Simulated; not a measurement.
A run of the program:

input.yaml

```yaml
crystal:
  lattice:
    - [3.35, 0.0, 0.0]
    - [-1.675, 2.9011851027, 0.0]
    - [0.0, 0.0, 5.86]
  atoms:
    - { symbol: Ta, position: [0.040141, 0.041024, 0.010271] }
    - { symbol: S, position: [0.687845, 0.324664, 0.752308] }
    - { symbol: S, position: [0.322407, 0.662386, 0.234211] }
kpoints:
  mp_grid: { grid: [7, 7, 4] }
scf:
  occupations: { method: fermi_dirac, width: 0.1 }
hamiltonian:
  xc: rpbe
  pseudopotentials:
    kind: all_electron
    lapw: { basis_error: 0.0005 }
    nuclear_model: point
  hubbard:
    sites: [{ species: Ta, l: d, u_eff: 1 }]
    double_counting: fll
    projectors: atomic
output:
  forces: true
  stress: true
relax:
  f_tol: 0.01
  max_steps: 60
```

Potentials or basis: all-electron LAPW, point nuclei.

The run is started by

```bash
$ dft run input.yaml --threads 2 --pin off --max-ram 6144MiB --backend cpu --events-out ev --progress --plain --runs-dir out
```

Hardware: 2 threads of Arm Neoverse V2, with other jobs on the host.

Problem. How long does it take, and how much memory?

Solution. It took 4.3 min on 2 threads of Arm Neoverse V2 (shared host), peak memory 0.96 GiB. Counts: scf iterations 27, plane waves 1135, k points 99, bands 44, ion steps 5.
